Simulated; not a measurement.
**HgI (Moschelite): testing the settings of optics runs**

Which of these optics inputs for HgI (Moschelite) end well? Each is run as it stands.

Program: an electronic-structure code. Level of theory: plane waves, PAW; the settings change from run to run, as each input shows. These are calculated values, not measurements.

1 further run of the same task is left out (it didn't finish). Runs told in other sessions of the task aren't counted.

## Step 1: The system as given

The structure is tetragonal, space group I4/mmm (No. 139). The conventional cell has a = 4.890 Å, b = 4.890 Å, c = 11.753 Å, α = 90.00°, β = 90.00°, γ = 90.00°. Hg (site symmetry 4mm) is surrounded by 1 Hg at 2.61 Å and 1 I at 2.77 Å. Around I (site symmetry 4mm) lie 1 Hg at 2.77 Å.

Structure file:

```cif
data_structure
_symmetry_space_group_name_H-M 'P 1'
_symmetry_Int_Tables_number 1
_cell_length_a 6.8182
_cell_length_b 6.8182
_cell_length_c 6.8182
_cell_angle_alpha 137.971
_cell_angle_beta 137.971
_cell_angle_gamma 60.948
_cell_volume 140.52
loop_
_atom_site_label
_atom_site_type_symbol
_atom_site_fract_x
_atom_site_fract_y
_atom_site_fract_z
_atom_site_occupancy
Hg1 Hg 0.11115 0.11115 0.00000 1
Hg2 Hg 0.88885 0.88885 0.00000 1
I1 I 0.34669 0.34669 0.00000 1
I2 I 0.65331 0.65331 0.00000 1
```

Cell and atoms come from an earlier r2SCAN+rVV10 relaxation. No run includes spin-orbit coupling, which matters for Hg, I.

For scale, an earlier run with the standard settings (PBE, 6×6×6, gaussian width 0.1 eV, scissors 0 eV) gave ε∞ 6.70 (xx, yy), 15.22 (zz); tallest peak of ε₂: 18.4 at 2.60 eV.

## Step 2: Run 1

Contents of input.yaml:

```yaml
crystal:
  lattice:
    - [-2.4450441846, 2.4450441846, 5.8763562921]
    - [2.4450441846, -2.4450441846, 5.8763562921]
    - [2.4450441846, 2.4450441846, -5.8763562921]
  atoms:
    - { symbol: Hg, position: [0.1111498554, 0.1111498554, 0.0] }
    - { symbol: Hg, position: [0.8888501446, 0.8888501446, 0.0] }
    - { symbol: I, position: [0.346694707, 0.346694707, 0.0] }
    - { symbol: I, position: [0.653305293, 0.653305293, 0.0] }
kpoints:
  mp_grid: { grid: [4, 4, 4] }
hamiltonian:
  xc: lda
scf:
  occupations: { method: fixed }
output:
  optics:
    e_range: [0, 20]
    de: 0.05
    sigma: 0.25
    scissors: 0.3
    scheme: gaussian
    bands: auto
    kdotp_interpolation: "off"
  write_density: true
  write_potential: true
  elf: true
  volumetric_format: npy
```

Run with:

```
$ dft run input.yaml --threads 4 --pin off --max-ram 3686MiB --backend cpu --events-out ev --progress --plain --runs-dir out
```

What it wrote:

```text
Warning: RAYON_NUM_THREADS=4 ignored (pool sized by the plan → 4); use --threads N
Engine: dft, aarch64-unknown-linux-gnu
Pseudopotentials: kind: paw
Pseudopotential: Hg, paw, valence charge 20, recommended cutoff 420 eV (normal), Hg.paw
Pseudopotential: I, paw, valence charge 17, recommended cutoff 420 eV (normal), I.paw
Functional definition: SPW92
  exchange = slater_x
  correlation = pw_c
Crystal: 4 atoms, lattice volume = 140.521 Å³
Basis set: ecut = 420 eV, 2759 PW (Γ)
Bands: 45, of which v1, the nominal top of the filled ones, is band 37 counted from 1 (36 counted from 0)
Symmetry: 16 space group operations
Space group: I4/mmm (ITA 139), of the structure as read, at distance tolerance 5.2e-5 Å
k-points: 13 of 64
Non-local potential: Hg, projectors of the file, l = 0: 3, l = 1: 2, l = 2: 2, l = 3: 1
Non-local potential: I, projectors of the file, l = 0: 2, l = 1: 2, l = 2: 2, l = 3: 2
PAW form: soft (Blöchl's): semilocal exchange-correlation on the pseudo side does not see the compensation charge
PAW frozen core: Hg, regenerated for the run's functional, and the local potential with it (the file was generated under x = pbe(κ = 0.804, μ = 0.2195149727645171), c = pbe(β = 0.06672455060314922))
PAW frozen core: I, regenerated for the run's functional, and the local potential with it (the file was generated under x = pbe(κ = 0.804, μ = 0.2195149727645171), c = pbe(β = 0.06672455060314922))
PAW one-centre angular grid: Hg, 590 points (default); XC on 64 Gauss nodes
PAW one-centre angular grid: I, 590 points (default); XC on 64 Gauss nodes
Initial density: superposition of atomic densities (neutral atoms: chi_scale 0, normalization atom), corrected by the library's trained network
Initial wavefunctions: pseudopotential atomic-orbital guess
Functional: x = slater, c = lda
SCF iter   1: F=—  HF=-41757.378196 eV  |F-HF|=—  |Δ(HF+E_count)|=         —  Δρ=4.23e-3  dr2=1.56e-2  ethr=1.77e-3  ⟨swp⟩=5.1  Hψ=1975  notcnv=0  defer=73
preconditioner: auto → Resta (q_TF=auto, 2.452 Å⁻¹)  ε∞=4.3  [insulator: Δε(μ)=1.446 eV  Ē_g=10.557 eV  n_scr=32 (ndim 8)  ℏωp=19.3 eV  f_vac=0.115  ε∞_Penn≈4.3]
SCF iter   2: F=—  HF=-41757.374675 eV  |F-HF|=—  |Δ(HF+E_count)|=   3.52e-3  Δρ=2.11e-3  dr2=4.26e-3  ethr=2.11e-5  ⟨swp⟩=2.2  Hψ=966  notcnv=0  defer=76
SCF iter   3: F=—  HF=-41757.373684 eV  |F-HF|=—  |Δ(HF+E_count)|=   9.91e-4  Δρ=4.86e-4  dr2=2.97e-4  ethr=5.76e-6  ⟨swp⟩=2.2  Hψ=681  notcnv=0  defer=76
SCF iter   4: F=—  HF=-41757.373684 eV  |F-HF|=—  |Δ(HF+E_count)|=   1.92e-7  Δρ=1.30e-4  dr2=2.70e-5  ethr=4.02e-7  ⟨swp⟩=2.2  Hψ=739  notcnv=0  defer=73
SCF iter   5: F=—  HF=-41757.373692 eV  |F-HF|=—  |Δ(HF+E_count)|=   7.34e-6  Δρ=4.05e-5  dr2=3.18e-6  ethr=3.65e-8  ⟨swp⟩=2.5  Hψ=928  notcnv=0  defer=66
SCF iter   6: F=—  HF=-41757.373590 eV  |F-HF|=—  |Δ(HF+E_count)|=   1.02e-4  Δρ=1.00e-5  dr2=2.16e-7  ethr=4.29e-9  ⟨swp⟩=2.8  Hψ=971  notcnv=0  defer=65
SCF iter   7: F=—  HF=-41757.373590 eV  |F-HF|=—  |Δ(HF+E_count)|=   1.43e-7  Δρ=1.91e-6  dr2=6.64e-9  ethr=2.92e-10  ⟨swp⟩=2.0  Hψ=627  notcnv=0  defer=65
SCF iter   8: F=—  HF=-41757.373590 eV  |F-HF|=—  |Δ(HF+E_count)|=   4.96e-9  Δρ=5.00e-7  dr2=3.53e-10  ethr=8.97e-12  ⟨swp⟩=2.0  Hψ=801  notcnv=0  defer=65
SCF iter   9: F=—  HF=-41757.373590 eV  |F-HF|=—  |Δ(HF+E_count)|=  8.73e-11  Δρ=1.57e-7  dr2=3.30e-11  ethr=1.00e-12  ⟨swp⟩=2.7  Hψ=1026  notcnv=0  defer=65
SCF iter  10: F=-41757.373590 eV  HF=-41757.373590 eV  |F-HF|=1.46e-11  |Δ(HF+E_count)|=    0.00e0  Δρ=3.85e-8  dr2=2.45e-12  ethr=1.00e-12  ⟨swp⟩=12.8  Hψ=2697  notcnv=0
SCF 1 converged in 10 iterations: F = -41757.373590 eV  dr2 = 2.45e-12
NSCF: frozen V_eff on 13 k-points
NSCF: frozen V_eff on 1 k-points
NSCF: frozen V_eff on 1 k-points
SCF converged after 10 iterations
Free energy (F): -41757.373590 eV
Harris-Foulkes:  -41757.373590 eV  (|F-HF|=1.46e-11)
Internal energy: -41757.373590 eV  (E = F + TS)
E sigma→0 (E₀):  -41757.373590 eV
Fermi energy:    6.755623 eV
--- Per-component energies (eV) ---
  E_band       = -1762.212115
  E_kinetic    = 1586.434813
  E_local      = -10458.160269  (includes V_loc(G=0)·N_el)
  E_nonlocal   = -10.518764
  E_hartree    = 4816.540203
  E_xc         = -690.773595
  E_vxc        = -778.993873  (∫ρ·V_xc dr)
  E_paw        = -28629.844490  (= ΣΔE_a)
  E_vpaw       = -1734.056278  (= ΣTr[D̂ρ^β])
  E_aug_tail   = 0.001822  (compensation charges beyond the density's cutoff)
  E_ewald      = -8373.767927
  E_core_change = 2.714616  (= ΣΔE_core)
  E_smearing   = -0.000000  (= −TS)
  E_closure    = 0.000000  (closes the sum)
  Σ components = -41757.373590   (vs F -41757.373590, Δ=0.00e0)
--- Band table (eV; the first three rows and the last of 13) ---
  k-point 0: bands = ["-107.0545", "-107.0485", "-55.5079", "-55.3798", "-55.3080", "-55.3080", "-55.2968", "-55.2968", "-37.2258", "-37.2228", "-37.1812", "-37.1812", "-37.1809", "-37.1809", "-37.0638", "-37.0631", "-37.0630", "-37.0629", "-5.4489", "-4.6060", "-0.2867", "0.7299", "0.7299", "1.3036", "1.3083", "1.4690", "1.5122", "1.5751", "1.5751", "1.9436", "3.6417", "3.8624", "3.9384", "5.3477", "5.3477", "5.9079", "5.9079", "9.7590", "11.7462", "11.7462", "12.5765", "13.2862", "13.5284", "15.3078", "15.3078"]
  k-point 1: bands = ["-107.0545", "-107.0485", "-55.5079", "-55.3798", "-55.3080", "-55.3080", "-55.2968", "-55.2968", "-37.2258", "-37.2228", "-37.1814", "-37.1811", "-37.1810", "-37.1807", "-37.0636", "-37.0633", "-37.0630", "-37.0629", "-5.2583", "-4.6841", "-0.2756", "0.6580", "0.7216", "1.2480", "1.3488", "1.4304", "1.4669", "1.5741", "1.6862", "1.8441", "2.9083", "3.6611", "4.3066", "4.9357", "5.6019", "6.1627", "6.6395", "9.8520", "10.7274", "11.1916", "12.3367", "12.8307", "13.6355", "14.6856", "15.9747"]
  k-point 2: bands = ["-107.0545", "-107.0485", "-55.5079", "-55.3798", "-55.3081", "-55.3080", "-55.2968", "-55.2968", "-37.2258", "-37.2227", "-37.1817", "-37.1811", "-37.1810", "-37.1804", "-37.0635", "-37.0634", "-37.0629", "-37.0629", "-5.0772", "-4.7829", "-0.2759", "0.6107", "0.7146", "1.4018", "1.4029", "1.4789", "1.4803", "1.5668", "1.7451", "1.8059", "3.1664", "3.8494", "4.3136", "4.5649", "5.0230", "5.2567", "5.9182", "9.4677", "11.2655", "12.1588", "12.4641", "13.8212", "14.0396", "14.9063", "16.1746"]
  k-point 12: bands = ["-107.0545", "-107.0485", "-55.5079", "-55.3798", "-55.3080", "-55.3080", "-55.2968", "-55.2968", "-37.2260", "-37.2226", "-37.1816", "-37.1816", "-37.1805", "-37.1805", "-37.0637", "-37.0632", "-37.0631", "-37.0628", "-5.1521", "-4.9257", "-0.3051", "0.6566", "0.6566", "1.2752", "1.3344", "1.4801", "1.4897", "1.5029", "1.7393", "1.7393", "2.6872", "4.6135", "4.8076", "4.8076", "5.9985", "6.3450", "6.3450", "8.9874", "11.0984", "12.0691", "13.2579", "13.2579", "14.0939", "14.0939", "14.6661"]
```

Run time: 9.2 s. Hardware: 4 threads of Arm Neoverse V2, shared host; peak memory 0.76 GiB.

From the head of optics.tsv:

```
# eps_inf(xx yy zz) = 6.596173 6.596173 14.307572
# eps_inf_bands = all
# eps_inf_summed_bands(xx yy zz) = 6.576679 6.576679 14.287996
# eps_inf_completed(xx yy zz) = 6.596173 6.596173 14.307572
# eps_inf_relative_error = 0.0465
# f_sum_n_eff(xx yy zz) = 66.517767 66.517767 66.290651 of n_electrons = 74.000000
# n_bands = 161
# n_bands_set_by = photon_energy
# valid_up_to_ev = 46.395120
# least_direct_gap_ev = 1.973021e0 at k(fractional) = 0.250000 0.250000 0.250000, k_point = 7, channel = 0, bands = 36 37 (counted from 0)
```

The dielectric function from optics.tsv (yy equals xx), one row in 9 (narrow peaks fall between the rows):

```
E (eV)  ε₂ xx  ε₂ zz  ε₁ xx   ε₁ zz
  1.60   0.00   0.01   7.49   20.54
  2.05   0.05   6.96   8.60   32.41
  2.50   1.92  26.09  10.41   31.01
  2.95   5.40  44.45   9.13    2.48
  3.40   4.79  16.82   7.78  -20.04
  3.85   5.89  10.99   9.85   -8.32
  4.30  12.53   3.31   9.72   -5.90
  4.75   9.64   4.48  -2.16   -3.54
  5.20   5.13   1.77   1.38   -0.48
  5.65   5.54   5.91   0.67    1.07
  6.10   4.94   3.94   0.79   -2.62
  6.55   4.44   3.53   0.35   -1.21
  7.00   3.05   3.83  -0.32   -0.78
  7.45   4.06   2.05   1.25   -0.50
  7.90   3.23   3.63   0.30   -0.97
  8.35   3.37   1.49   1.41   -0.88
  8.80   4.23   2.36  -0.59    0.85
  9.25   2.25   2.97  -0.69   -0.95
  9.70   2.36   2.61   0.34   -0.69
 10.15   2.62   1.73   0.01   -0.94
 10.60   2.45   1.55  -0.16   -0.37
 11.05   1.91   1.67  -0.24   -0.52
 11.50   1.84   1.37  -0.05   -0.73
 11.95   1.88   0.91  -0.02   -0.18
 12.40   1.86   1.06  -0.37   -0.27
 12.85   1.22   0.97  -0.40   -0.02
 13.30   1.19   1.03  -0.09   -0.17
 13.75   0.71   0.61  -0.15   -0.04
 14.20   0.84   0.74   0.35    0.37
 14.65   0.94   0.82   0.43    0.24
 15.10   1.07   0.95   0.31    0.30
 15.55   0.81   0.74   0.37    0.01
 16.00   0.90   0.56   0.26    0.24
 16.45   0.86   0.61   0.43    0.34
 16.90   0.88   0.46   0.29    0.27
 17.35   0.64   0.50   0.19    0.47
 17.80   0.55   0.45   0.35    0.49
 18.25   0.47   0.48   0.48    0.47
 18.70   0.47   0.43   0.61    0.60
 19.15   0.62   0.53   0.57    0.65
 19.60   0.48   0.50   0.56    0.60
```

Tallest peaks of ε₂ (mean of the periodic axes): 18.4 at 2.90 eV, 7.8 at 3.90 eV, 11.5 at 4.50 eV.

## Step 3: Run 2

input.yaml, as its differences from that of step 2:

```diff
@@ -13,3 +13,3 @@
 hamiltonian:
-  xc: lda
+  xc: pbe
 scf:
@@ -18,12 +18,7 @@
   optics:
-    e_range: [0, 20]
-    de: 0.05
-    sigma: 0.25
-    scissors: 0.3
+    e_range: [2, 15]
+    de: 0.1
+    sigma: 0.03
+    scissors: 2.5
     scheme: gaussian
-    bands: auto
-    kdotp_interpolation: "off"
-  write_density: true
-  write_potential: true
-  elf: true
-  volumetric_format: npy
+    bands: scf
```

Run with:

```
$ dft run input.yaml --threads 4 --pin off --max-ram 3686MiB --backend cpu --events-out ev --progress --plain --runs-dir out
```

What it wrote:

```text
Warning: RAYON_NUM_THREADS=4 ignored (pool sized by the plan → 4); use --threads N
[... 4 set-up lines as earlier in the session ...]
Functional definition: PBE
  parameter kappa = 0.804
  parameter beta = 0.06672455060314922
  exchange = pbe_x(kappa = kappa, mu = beta*pi^2/3)
  correlation = pbe_c(beta = beta)
Crystal: 4 atoms, lattice volume = 140.521 Å³
Basis set: ecut = 420 eV, 2759 PW (Γ)
Bands: 45, of which v1, the nominal top of the filled ones, is band 37 counted from 1 (36 counted from 0)
[... 2 set-up lines as earlier in the session ...]
k-points: 13 of 64
[... 7 set-up lines as earlier in the session ...]
Functional: x = pbe(κ = 0.804, μ = 0.2195149727645171), c = pbe(β = 0.06672455060314922)
SCF iter   1: F=—  HF=-42653.698664 eV  |F-HF|=—  |Δ(HF+E_count)|=         —  Δρ=7.74e-4  dr2=1.01e-3  ethr=1.77e-3  ⟨swp⟩=5.2  Hψ=1969  notcnv=0  defer=73
preconditioner: auto → Resta (q_TF=auto, 2.452 Å⁻¹)  ε∞=4.2  [insulator: Δε(μ)=1.555 eV  Ē_g=10.713 eV  n_scr=32 (ndim 8)  ℏωp=19.3 eV  f_vac=0.115  ε∞_Penn≈4.2]
SCF iter   2: F=—  HF=-42653.700022 eV  |F-HF|=—  |Δ(HF+E_count)|=   1.36e-3  Δρ=4.54e-4  dr2=1.97e-4  ethr=1.37e-6  ⟨swp⟩=3.5  Hψ=1464  notcnv=0  defer=76
SCF iter   3: F=—  HF=-42653.700147 eV  |F-HF|=—  |Δ(HF+E_count)|=   1.25e-4  Δρ=2.43e-4  dr2=5.85e-5  ethr=2.67e-7  ⟨swp⟩=2.0  Hψ=654  notcnv=0  defer=76
SCF iter   4: F=—  HF=-42653.700205 eV  |F-HF|=—  |Δ(HF+E_count)|=   5.86e-5  Δρ=3.08e-5  dr2=1.18e-6  ethr=7.91e-8  ⟨swp⟩=2.0  Hψ=826  notcnv=0  defer=76
SCF iter   5: F=—  HF=-42653.700115 eV  |F-HF|=—  |Δ(HF+E_count)|=   9.08e-5  Δρ=1.09e-5  dr2=2.22e-7  ethr=1.59e-9  ⟨swp⟩=2.0  Hψ=932  notcnv=0  defer=69
SCF iter   6: F=—  HF=-42653.700115 eV  |F-HF|=—  |Δ(HF+E_count)|=   2.60e-7  Δρ=3.11e-6  dr2=1.77e-8  ethr=3.00e-10  ⟨swp⟩=2.0  Hψ=802  notcnv=0  defer=69
SCF iter   7: F=—  HF=-42653.700115 eV  |F-HF|=—  |Δ(HF+E_count)|=   2.05e-8  Δρ=1.03e-6  dr2=1.81e-9  ethr=2.39e-11  ⟨swp⟩=2.0  Hψ=802  notcnv=0  defer=69
SCF iter   8: F=—  HF=-42653.700115 eV  |F-HF|=—  |Δ(HF+E_count)|=   1.62e-9  Δρ=3.16e-7  dr2=1.58e-10  ethr=2.45e-12  ⟨swp⟩=2.7  Hψ=1070  notcnv=0  defer=69
SCF iter   9: F=—  HF=-42653.700115 eV  |F-HF|=—  |Δ(HF+E_count)|=  3.06e-10  Δρ=9.25e-8  dr2=1.51e-11  ethr=1.00e-12  ⟨swp⟩=2.0  Hψ=673  notcnv=0  defer=69
SCF iter  10: F=-42653.700115 eV  HF=-42653.700115 eV  |F-HF|=7.28e-12  |Δ(HF+E_count)|=  1.46e-11  Δρ=2.34e-8  dr2=7.83e-13  ethr=1.00e-12  ⟨swp⟩=12.7  Hψ=2666  notcnv=0
SCF 1 converged in 10 iterations: F = -42653.700115 eV  dr2 = 7.83e-13
Optics k sum: 0 of 13 k-points
[...]
NSCF: frozen V_eff on 1 k-points
NSCF: frozen V_eff on 1 k-points
SCF converged after 10 iterations
Free energy (F): -42653.700115 eV
Harris-Foulkes:  -42653.700115 eV  (|F-HF|=7.28e-12)
Internal energy: -42653.700115 eV  (E = F + TS)
E sigma→0 (E₀):  -42653.700115 eV
Fermi energy:    7.109352 eV
--- Per-component energies (eV) ---
  E_band       = -1737.115124
  E_kinetic    = 1585.255176
  E_local      = -10433.115050  (includes V_loc(G=0)·N_el)
  E_nonlocal   = -36.432863
  E_hartree    = 4821.922714
  E_xc         = -696.202851
  E_vxc        = -780.588263  (∫ρ·V_xc dr)
  E_paw        = -29521.361168  (= ΣΔE_a)
  E_vpaw       = -1716.081442  (= ΣTr[D̂ρ^β])
  E_aug_tail   = 0.001854  (compensation charges beyond the density's cutoff)
  E_ewald      = -8373.767927
  E_smearing   = -0.000000  (= −TS)
  E_closure    = -0.000000  (closes the sum)
  Σ components = -42653.700115   (vs F -42653.700115, Δ=0.00e0)
--- Band table (eV; the first three rows and the last of 13) ---
  k-point 0: bands = ["-106.5354", "-106.5294", "-55.1447", "-55.0167", "-54.9492", "-54.9492", "-54.9379", "-54.9379", "-36.9478", "-36.9449", "-36.9039", "-36.9039", "-36.9037", "-36.9037", "-36.7857", "-36.7851", "-36.7850", "-36.7849", "-5.0322", "-4.1864", "0.0665", "1.0504", "1.0504", "1.6119", "1.6137", "1.7718", "1.8166", "1.8940", "1.8940", "2.2761", "4.0675", "4.2856", "4.3566", "5.6727", "5.6727", "6.2328", "6.2328", "10.1751", "12.2126", "12.2126", "13.0562", "13.8091", "14.0468", "15.7673", "15.7673"]
  k-point 1: bands = ["-106.5354", "-106.5294", "-55.1447", "-55.0167", "-54.9492", "-54.9492", "-54.9380", "-54.9379", "-36.9478", "-36.9448", "-36.9041", "-36.9038", "-36.9037", "-36.9034", "-36.7855", "-36.7852", "-36.7849", "-36.7849", "-4.8418", "-4.2650", "0.0804", "0.9811", "1.0427", "1.5598", "1.6520", "1.7396", "1.7776", "1.8856", "2.0014", "2.1735", "3.3266", "4.0650", "4.6945", "5.2736", "5.9435", "6.5170", "6.9555", "10.2753", "11.2169", "11.6676", "12.8169", "13.3088", "14.1102", "15.1404", "16.4469"]
  k-point 2: bands = ["-106.5354", "-106.5294", "-55.1447", "-55.0167", "-54.9492", "-54.9492", "-54.9380", "-54.9379", "-36.9479", "-36.9448", "-36.9044", "-36.9038", "-36.9037", "-36.9031", "-36.7854", "-36.7854", "-36.7849", "-36.7848", "-4.6611", "-4.3647", "0.0830", "0.9351", "1.0362", "1.7018", "1.7129", "1.7903", "1.8047", "1.8646", "2.0593", "2.1311", "3.5785", "4.2231", "4.7229", "4.9122", "5.4178", "5.6153", "6.2484", "9.8907", "11.7372", "12.6529", "12.9249", "14.3013", "14.4928", "15.3914", "16.6120"]
  k-point 12: bands = ["-106.5354", "-106.5294", "-55.1447", "-55.0167", "-54.9492", "-54.9492", "-54.9379", "-54.9379", "-36.9480", "-36.9447", "-36.9043", "-36.9043", "-36.9032", "-36.9032", "-36.7856", "-36.7851", "-36.7851", "-36.7848", "-4.7343", "-4.5084", "0.0631", "0.9787", "0.9787", "1.5824", "1.6418", "1.7855", "1.8038", "1.8220", "2.0535", "2.0535", "3.1089", "5.0326", "5.1484", "5.1484", "6.3821", "6.6579", "6.6579", "9.4394", "11.5659", "12.5617", "13.7301", "13.7301", "14.5640", "14.5640", "15.0647"]
```

It took 20 s on 4 threads of Arm Neoverse V2, shared host; peak memory 0.8 GiB.

optics.tsv begins:

```
# eps_inf(xx yy zz) = 4.218114 4.218114 8.318840
# eps_inf_bands = summed_by_request
# eps_inf_summed_bands(xx yy zz) = 4.218114 4.218114 8.318840
# eps2_relative_error = 0.0057
# eps_inf_relative_error = 0.0037
# f_sum_n_eff(xx yy zz) = 15.834064 15.834064 18.899491 of n_electrons = 74.000000
# n_bands = 45
# valid_up_to_ev = 9.971729
# least_direct_gap_ev = 2.063637e0 at k(fractional) = 0.250000 0.250000 0.250000, k_point = 7, channel = 0, bands = 36 37 (counted from 0)
```

The dielectric function from optics.tsv (yy equals xx), one row in 4 (narrow peaks fall between the rows), cut at 9.9 eV, above which the bands summed leave lines out:

```csv
E (eV),ε₂ xx,ε₂ zz,ε₁ xx,ε₁ zz
4.10,0.00,0.00,6.33,21.06
4.50,0.63,11.52,8.06,35.91
4.90,2.36,36.73,7.79,14.08
5.30,3.91,37.00,6.87,-12.44
5.70,4.50,14.75,8.21,-16.56
6.10,7.93,6.30,8.51,-10.91
6.50,9.72,5.16,7.44,-6.01
6.90,10.63,4.51,-0.95,-5.75
7.30,6.32,3.10,-0.91,-2.38
7.70,4.39,3.85,-0.23,-2.45
8.10,5.46,3.56,0.96,-1.85
8.50,5.29,4.18,-1.07,-1.49
8.90,4.06,4.32,-0.53,-3.05
9.30,3.35,3.05,-0.44,-2.57
9.70,4.10,2.52,-0.23,-2.00
```

Tallest peaks of ε₂ in the range shown (mean of the periodic axes): 19.6 at 4.80 eV, 19.6 at 5.10 eV, 10.5 at 6.80 eV.

(Continued in part 2 of 2.)
